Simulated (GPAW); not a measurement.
Cu:

```
Cu
1.0
    -1.45399    1.46431    1.37398
     1.44871   -1.46799    1.37231
     1.42515    1.43915   -1.37783
Cu
1
Cartesian
  0.0000 0.0000 0.0000
```

This isn't the form of Cu at room conditions, which is fcc.

The cell isn't the ideal one: cell sheared at random, sigma 0.01, atoms nudged by 0.01 Å.

```yaml
Program: GPAW 26.7.0
Task: relaxation of cell and atoms
Functional: PBEsol
Dispersion: D4
Potentials_or_basis: PAW data sets generated in the run's folder for this functional
Cutoff: 600 eV
Basis: pw
k_mesh: 8 × 8 × 8
Occupations: fermi-dirac, width 0.05 eV
Spin: no spin polarisation
```

At the start: pressure -3.2 GPa; volume 11.46 Å³/atom.

Question: How do energy, volume and symmetry change on relaxing?

Answer: Over 20 steps the energy falls by 44.5 meV/atom and the volume is 11.23 Å³/atom (-2.0 %); space group Fm-3m (No. 225, to 0.05 Å).

The path:
```
step  energy change (eV)  largest force (eV/Å)  pressure (GPa)  volume (Å³)
   1              0.0000                0.0000           -3.23        11.46
   2             -0.0020                0.0000           -1.64        11.34
   3             -0.0030                0.0000            0.53        11.20
   4             -0.0033                0.0000            0.69        11.19
   5             -0.0075                0.0000            3.21        11.07
   6             -0.0088                0.0000            0.71        11.19
   7             -0.0119                0.0000            0.63        11.20
   8             -0.0172                0.0000            0.23        11.25
   9             -0.0209                0.0000           -0.25        11.26
  10             -0.0274                0.0000           -0.61        11.28
  11             -0.0338                0.0000           -0.62        11.28
  12             -0.0346                0.0000           -0.20        11.25
  13             -0.0334                0.0000            5.66        10.90
  14             -0.0400                0.0000            1.58        11.13
  15             -0.0408                0.0000            1.16        11.15
  16             -0.0436                0.0000           -0.01        11.23
  17              0.1056                0.0000            0.87        11.55
  18             -0.0443                0.0000           -0.46        11.26
  19             -0.0444                0.0000           -0.36        11.25
  20             -0.0445                0.0000           -0.04        11.23
```

Final structure:
```yaml
crystal:
  lattice:
    - [-1.23958, 1.78735, 1.25765]
    - [1.24018, -1.78764, 1.25597]
    - [1.27510, 1.76553, -1.25580]
  atoms:
    - { symbol: Cu, position: [0.00000, 0.00000, 0.00000] }
```

Caveat: the k mesh is coarse (spacing up to 0.40 Å⁻¹), so the values aren't converged; with this Cu data set, volumes or pressures lay over 1.5 % or 2 GPa off other programs in two to four cells of ten; the real-space grid changes only in steps as the cell moves; pairwise dispersion overbinds metals, which lowers pressure and volume.

Time and hardware: the PBEsol+D4 cell relaxation behind this needed 6.7 min of wall time on one thread of Arm Neoverse V2. The host was shared with other jobs, which can slow a run.
